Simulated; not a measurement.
# GeSe: short molecular dynamics

Aim: for GeSe, follow short trajectories in a supercell.

Computed with an electronic-structure code (DFT PBE+D3(BJ), scalar-relativistic, plane waves, PAW, unless a step's input says otherwise).

## Step 1: The structure to begin with

Symmetry: Pnma, No. 62, orthorhombic system. Conventional cell: a = 10.833 Å, b = 3.836 Å, c = 4.395 Å, α = 90.00°, β = 90.00°, γ = 90.00°. Around Ge (site symmetry m) lie 3 Se at 2.57 to 2.58 Å. Se (site symmetry m) has 3 Ge at 2.57 to 2.58 Å as nearest neighbours.

Coordinates:

```xyz
16
Lattice="0.0000 3.8355 -4.3954 0.0000 3.8355 4.3954 10.8330 0.0000 0.0000" Properties=species:S:1:pos:R:3 pbc="T T T"
Ge    4.1056    2.8766    2.6869
Ge    4.1056    2.8766   -1.7085
Ge    1.3109    0.9589    0.4892
Ge    1.3109    4.7944    0.4892
Ge    9.5221    6.7121   -0.4892
Ge    9.5221    2.8766   -0.4892
Ge    6.7274    4.7944   -2.6869
Ge    6.7274    4.7944    1.7085
Se    1.5870    2.8766    2.1872
Se    1.5870    2.8766   -2.2082
Se    3.8295    4.7944   -0.0105
Se    3.8295    0.9589   -0.0105
Se    7.0035    2.8766    0.0105
Se    7.0035    6.7121    0.0105
Se    9.2460    4.7944   -2.1872
Se    9.2460    4.7944    2.2082
```

The cell is taken as given, not relaxed at this level.

## Step 2: Reference: the perfect supercell

input.yaml

```yaml
crystal:
  lattice:
    - [0.0, 3.8355, -4.3954]
    - [0.0, 3.8355, 4.3954]
    - [10.833, 0.0, 0.0]
  atoms:
    - { symbol: Ge, position: [0.06935, 0.68065, 0.37899] }
    - { symbol: Ge, position: [0.56935, 0.18065, 0.37899] }
    - { symbol: Ge, position: [0.06935, 0.18065, 0.12101] }
    - { symbol: Ge, position: [0.56935, 0.68065, 0.12101] }
    - { symbol: Ge, position: [0.93065, 0.81935, 0.87899] }
    - { symbol: Ge, position: [0.43065, 0.31935, 0.87899] }
    - { symbol: Ge, position: [0.93065, 0.31935, 0.62101] }
    - { symbol: Ge, position: [0.43065, 0.81935, 0.62101] }
    - { symbol: Se, position: [0.1262, 0.6238, 0.1465] }
    - { symbol: Se, position: [0.6262, 0.1238, 0.1465] }
    - { symbol: Se, position: [0.6262, 0.6238, 0.3535] }
    - { symbol: Se, position: [0.1262, 0.1238, 0.3535] }
    - { symbol: Se, position: [0.3738, 0.3762, 0.6465] }
    - { symbol: Se, position: [0.8738, 0.8762, 0.6465] }
    - { symbol: Se, position: [0.8738, 0.3762, 0.8535] }
    - { symbol: Se, position: [0.3738, 0.8762, 0.8535] }
  symmetry: { detect: false }
basis:
  ecutwfc: 420
kpoints:
  mp_grid: { grid: [2, 2, 1], shift: [0.5, 0.5, 0.0] }
hamiltonian:
  xc: pbe
  dispersion: d3bj
scf:
  occupations: { method: gaussian, width: 0.1 }
output:
  forces: true
  stress: true
  eigenvalues: true
```

Command:

```console
> dft run input.yaml --threads 4 --pin off --max-ram 5120MiB --backend cpu --events-out ev --progress --plain --runs-dir out
```

The log of the run (excerpt; [...] marks lines left out):

```text
Warning: RAYON_NUM_THREADS=4 ignored (pool sized by the plan → 4); use --threads N
[...]
Pseudopotentials: kind: paw
Pseudopotential: Ge, paw, valence charge 14, recommended cutoff 420 eV (normal), Ge.paw
Pseudopotential: Se, paw, valence charge 16, recommended cutoff 420 eV (normal), Se.paw
Functional definition: PBE
[...]
Crystal: 16 atoms, lattice volume = 365.257 Å³
Basis set: ecut = 420 eV, 7155 PW (Γ), exchange–correlation on 80×80×150 points (8 copies of the dense FFT grid, shifted against one another)
Bands: 144, of which v1, the nominal top of the filled ones, is band 120 counted from 1 (119 counted from 0)
Symmetry: 1 space group operations
k-points: 2 of 4 (time reversal used)
[...]
SCF iter   1: F=—  HF=-78121.525960 eV  |F-HF|=—  |Δ(HF+E_count)|=         —  Δρ=3.58e-3  dr2=5.14e-2  ethr=1.77e-3  ⟨swp⟩=5.0  Hψ=968  notcnv=0  defer=4
[...]
SCF iter   7: F=-78121.516583 eV  HF=-78121.516583 eV  |F-HF|=8.83e-9  |Δ(HF+E_count)|=   1.88e-7  Δρ=4.75e-6  dr2=5.06e-8  ethr=4.17e-11  ⟨swp⟩=8.0  Hψ=1226  notcnv=0
WARN: dispersion: an atom stands within reach of a switch of its C6 between two reference coordination numbers of its element: through that C6 alone, e_disp changes by 0.025 eV or more while the distances to its neighbours run over a stretch of 0.05 Å that contains this geometry (sites [...]
SCF converged after 7 iterations
Free energy (F): -78121.516583 eV
[...]
E sigma→0 (E₀):  -78121.516583 eV
Fermi energy:    9.130135 eV
[...]
--- Forces (eV/Å), atoms counted from 1 ---
  atom   1  Ge    -0.11754018     0.00000030    -0.22484287
  atom   2  Ge    -0.11754025    -0.00000013    -0.22484304
  atom   3  Ge     0.11753946     0.00000014    -0.22484417
  atom   4  Ge     0.11754049     0.00000006    -0.22484273
  atom   5  Ge    -0.11754098    -0.00000050     0.22484217
  atom   6  Ge    -0.11754153     0.00000037     0.22484187
  atom   7  Ge     0.11754116    -0.00000015     0.22484216
  atom   8  Ge     0.11754029     0.00000033     0.22484281
[...]
--- Stress (GPa, compression-positive) ---
        8.050344       0.000000       0.000000
        0.000000       2.183930       0.000000
        0.000000       0.000000      -0.536186
  P = ⅓ Tr σ = 3.2327 GPa (32.327 kbar)
--- Band table (eV) ---
[...]
```

It took 6 s on 4 threads of Arm Neoverse N1, shared host; peak memory 0.85 GiB.

## Step 3: Molecular dynamics, 800 K

35 steps of 3 fs with a Langevin thermostat, velocities drawn for 800 K, at 1.02 times the reference volume.

input.yaml, as its differences from that of step 2:

```diff
@@ -2,5 +2,5 @@
   lattice:
-    - [0.0, 3.8355, -4.3954]
-    - [0.0, 3.8355, 4.3954]
-    - [10.833, 0.0, 0.0]
+    - [0.0, 3.8609014025, -4.4245094576]
+    - [0.0, 3.8609014025, 4.4245094576]
+    - [10.9047438127, 0.0, 0.0]
   atoms:
@@ -22,3 +22,2 @@
     - { symbol: Se, position: [0.3738, 0.8762, 0.8535] }
-  symmetry: { detect: false }
 basis:
@@ -31,3 +30,5 @@
 scf:
-  occupations: { method: gaussian, width: 0.1 }
+  occupations: { method: fermi_dirac, width: 0.0689 }
+  lower_state_search: "off"
+  convergence: { dr2_threshold: 1.0e-07 }
 output:
@@ -35,2 +36,9 @@
   stress: true
-  eigenvalues: true
+md:
+  timestep: 3.0
+  n_steps: 35
+  ensemble: nvt_langevin
+  temperature: 800.0
+  initial_velocities: maxwell_boltzmann
+  seed: 79330
+  friction: 0.05
```

Command:

```console
> dft run input.yaml --threads 4 --pin off --max-ram 5120MiB --backend cpu --events-out ev --progress --plain --runs-dir out
```

The log of the run (excerpt; [...] marks lines left out):

```text
Warning: md: disabling space-group detection — thermal motion breaks the input geometry's symmetry, so no spatial operation reduces the k-mesh or symmetrises the density; time reversal is kept, so that k and −k are solved as one point where they differ and the mesh holds both, and exact [...]
Warning: output.stress: scf.convergence.dr2_threshold = 1e-7 eV (the SCF's general default) is looser than the 1.6e-9 eV advised for a printed stress (1e-10 eV for each atom of the cell: 16). What an SCF threshold leaves in a stress goes as its square root, and in the free energy as the [...]
Warning: RAYON_NUM_THREADS=4 ignored (pool sized by the plan → 4); use --threads N
[...]
[... 4 set-up lines as earlier in the session ...]
[...]
Crystal: 16 atoms, lattice volume = 372.563 Å³
Basis set: ecut = 420 eV, 7299 PW (Γ), exchange–correlation on 80×80×150 points (8 copies of the dense FFT grid, shifted against one another)
Bands: 144, of which v1, the nominal top of the filled ones, is band 120 counted from 1 (119 counted from 0)
[... 1 set-up line as earlier in the session ...]
k-points: 2 of 4 (time reversal used)
[...]
SCF iter   1: F=—  HF=-78121.633338 eV  |F-HF|=—  |Δ(HF+E_count)|=         —  Δρ=3.49e-3  dr2=5.01e-2  ethr=1.77e-3  ⟨swp⟩=5.5  Hψ=992  notcnv=0  defer=5
[...]
WARN: dispersion: an atom stands within reach of a switch of its C6 between two reference coordination numbers of its element: through that C6 alone, e_disp changes by 0.025 eV or more while the distances to its neighbours run over a stretch of 0.05 Å that contains this geometry (sites [...]
md step     0: t =     0.00 fs  T =   750.0 K  F+E_penalty+E_count = -78121.62443972 eV  E_kin = 1.551120 eV  P_inst = 1.9107 GPa  (7 SCF iters)
[...]
md step     1: t =     3.00 fs  T =   940.8 K  F+E_penalty+E_count = -78121.62325798 eV  E_kin = 1.945691 eV  P_inst = 1.9740 GPa  (6 SCF iters)
[...]
SCF iter   2: F=—  HF=-78121.598411 eV  |F-HF|=—  |Δ(HF+E_count)|=   1.08e-3  Δρ=6.33e-4  dr2=1.12e-3  ethr=2.06e-6  ⟨swp⟩=2.0  Hψ=321  notcnv=0
```

## Step 4: The log goes on: dynamics (nvt_langevin) at 800 K, volume x 1.02

Output, continued (excerpt; [...] marks lines left out):

```text
SCF iter   3: F=—  HF=-78121.598243 eV  |F-HF|=—  |Δ(HF+E_count)|=   1.68e-4  Δρ=1.04e-4  dr2=4.76e-5  ethr=4.68e-7  ⟨swp⟩=2.5  Hψ=516  notcnv=0
[...]
WARN: dispersion: an atom stands within reach of a switch of its C6 between two reference coordination numbers of its element: through that C6 alone, e_disp changes by 0.025 eV or more while the distances to its neighbours run over a stretch of 0.05 Å that contains this geometry (sites [...]
md step     2: t =     6.00 fs  T =   821.8 K  F+E_penalty+E_count = -78121.59792251 eV  E_kin = 1.699582 eV  P_inst = 1.8961 GPa  (6 SCF iters)
[...]
md step    10: t =    30.00 fs  T =   629.3 K  F+E_penalty+E_count = -78121.27071017 eV  E_kin = 1.301544 eV  P_inst = 1.8130 GPa  (6 SCF iters)
[...]
md step    18: t =    54.00 fs  T =   441.6 K  F+E_penalty+E_count = -78121.11986595 eV  E_kin = 0.913229 eV  P_inst = 1.4391 GPa  (5 SCF iters)
[...]
md step    35: t =   105.00 fs  T =   908.4 K  F+E_penalty+E_count = -78121.05833543 eV  E_kin = 1.878676 eV  P_inst = 1.4411 GPa  (7 SCF iters)
SCF converged after 7 iterations
Free energy (F): -78121.058335 eV
[...]
E sigma→0 (E₀):  -78121.058028 eV
Entropy (-TS):   -0.000615 eV (-0.038 meV/atom)
Fermi energy:    8.782732 eV
[...]
--- Forces (eV/Å), atoms counted from 1 ---
  atom   1  Ge    -0.37886157    -0.27108485     0.35597943
  atom   2  Ge    -0.40783277    -0.01580621    -0.00574837
  atom   3  Ge     0.11909449    -0.90565482    -0.68321080
  atom   4  Ge    -0.17236296    -0.59258842    -1.03354178
  atom   5  Ge    -0.72283906     0.00157540     0.24708083
  atom   6  Ge    -0.11936575     0.15458585     0.51401263
  atom   7  Ge    -0.01041875     0.87654019     0.56074184
  atom   8  Ge     0.21036253    -0.22896937     0.31516060
[...]
--- Stress (GPa, compression-positive) ---
        4.673008       0.432649       0.667182
        0.432649       0.982440       1.577410
        0.667182       1.577410      -2.948074
  P = ⅓ Tr σ = 0.9025 GPa (9.025 kbar)
--- MD trajectory: 35 steps, t = 0.0 → 105.0 fs ---
  final state: T = 908.4 K   F+E_penalty+E_count = -78121.05833543 eV   E_kin = 1.878676 eV
```

Run time: 3.3 min. Hardware: 4 threads of Arm Neoverse N1, shared host; peak memory 0.94 GiB.

## Step 5: Traces and frames

Every 2 steps (energy changes from step 0; pressure with its kinetic part):

| time (fs) | T (K) | potential (meV/atom) | pressure (GPa) |
| --- | --- | --- | --- |
| 0.0 | 750 | 0.0 | 1.9 |
| 6.0 | 822 | 1.7 | 1.9 |
| 12.0 | 824 | 6.6 | 1.9 |
| 18.0 | 705 | 12.8 | 1.9 |
| 24.0 | 792 | 17.9 | 1.9 |
| 30.0 | 629 | 22.1 | 1.8 |
| 36.0 | 788 | 23.8 | 1.8 |
| 42.0 | 767 | 24.8 | 1.7 |
| 48.0 | 617 | 27.4 | 1.6 |
| 54.0 | 442 | 31.5 | 1.4 |
| 60.0 | 795 | 36.1 | 1.7 |
| 66.0 | 973 | 40.8 | 1.6 |
| 72.0 | 695 | 45.1 | 1.4 |
| 78.0 | 501 | 43.7 | 1.2 |
| 84.0 | 663 | 43.6 | 1.4 |
| 90.0 | 715 | 43.2 | 1.5 |
| 96.0 | 758 | 38.4 | 1.4 |
| 102.0 | 934 | 34.5 | 1.4 |

Frames as positions (Å) and forces (eV/Å):

```xyz
16
Lattice="0.000 3.861 -4.425 0.000 3.861 4.425 10.905 0.000 0.000" Properties=species:S:1:pos:R:3:forces:R:3 pbc="T T T" time_fs=69.0 T_K=886
Ge    4.113    2.924    2.492   -0.823   -0.166    0.482
Ge    4.123    2.739   -1.685   -0.215    0.286    0.055
Ge    1.339    1.030    0.626    0.415   -0.805   -1.163
Ge    1.407    4.822    0.593   -0.088   -0.173   -1.522
Ge    9.578    6.689   -0.441   -0.597    0.004    0.458
Ge    9.556    2.670   -0.689   -0.005    0.539    0.847
Ge    6.804    4.742   -2.650    0.232    0.015    0.275
Ge    6.609    4.760    1.757    0.558   -0.110    0.162
Se    1.317    2.877    2.154    0.645    0.301    1.424
Se    1.568    2.791   -2.255   -0.378    0.611    1.041
Se    3.948    4.678    0.065    0.082    0.257   -0.169
Se    4.118    0.941    0.147   -0.898   -0.308   -0.250
Se    6.983    2.876    0.100   -0.075   -0.291   -0.452
Se    6.840    6.605    0.059    0.443    0.323   -0.290
Se    9.331    4.848   -2.140    0.482   -0.628   -0.545
Se    9.160    4.630    2.204    0.222    0.145   -0.353
16
Lattice="0.000 3.861 -4.425 0.000 3.861 4.425 10.905 0.000 0.000" Properties=species:S:1:pos:R:3:forces:R:3 pbc="T T T" time_fs=105.0 T_K=908
Ge    3.982    2.949    2.485   -0.379   -0.271    0.356
Ge    4.178    2.750   -1.764   -0.408   -0.016   -0.006
Ge    1.374    1.129    0.542    0.119   -0.906   -0.683
Ge    1.512    4.842    0.458   -0.172   -0.593   -1.034
Ge    9.530    6.717   -0.351   -0.723    0.002    0.247
Ge    9.513    2.704   -0.606   -0.119    0.155    0.514
Ge    6.866    4.583   -2.538   -0.010    0.877    0.561
Ge    6.611    4.758    1.812    0.210   -0.229    0.315
Se    1.349    2.884    2.262    0.279    0.355    0.634
Se    1.606    2.723   -2.336   -0.383    1.063    0.892
Se    4.039    4.561   -0.009   -0.180    0.794    0.078
Se    3.972    0.944    0.078   -0.174   -0.285   -0.145
Se    6.943    2.879    0.166   -0.017   -0.572   -0.534
Se    6.757    6.673    0.178    0.783   -0.214   -0.787
Se    9.373    4.869   -2.083    0.374   -0.643   -0.463
Se    9.085    4.600    2.213    0.800    0.482    0.053
```

Pair distribution functions g(r) over the second half, up to half the cell's height:

| r (Å) | Ge-Se |
| --- | --- |
| 2.25 | 0.0 |
| 2.35 | 0.8 |
| 2.45 | 2.3 |
| 2.55 | 6.2 |
| 2.65 | 3.9 |
| 2.75 | 2.0 |
| 2.85 | 0.9 |

## Step 6: Summary of results

```
                                                quantity                value
               mean temperature, second half (800 K run)  743 K, spread 161 K
                  mean pressure, second half (800 K run)              1.5 GPa
mean potential energy above the perfect cell (800 K run)          33 meV/atom
       mean square move, first to last frame (800 K run)  Ge 0.05, Se 0.05 Å²
```

Over the second half of the 800 K run the temperature averages 743 K, with a standard deviation of 161 K. Among the stored frames no atom gets farther than 0.3 Å from its first place (drift of the whole removed), against a shortest distance of 2.58 Å, so within this short run the atoms stay near their sites. The trajectories are far too short for converged averages. Near these geometries the D3 coefficients change with coordination, as the log warns; steps in energy, slope or pressure can stem from that.
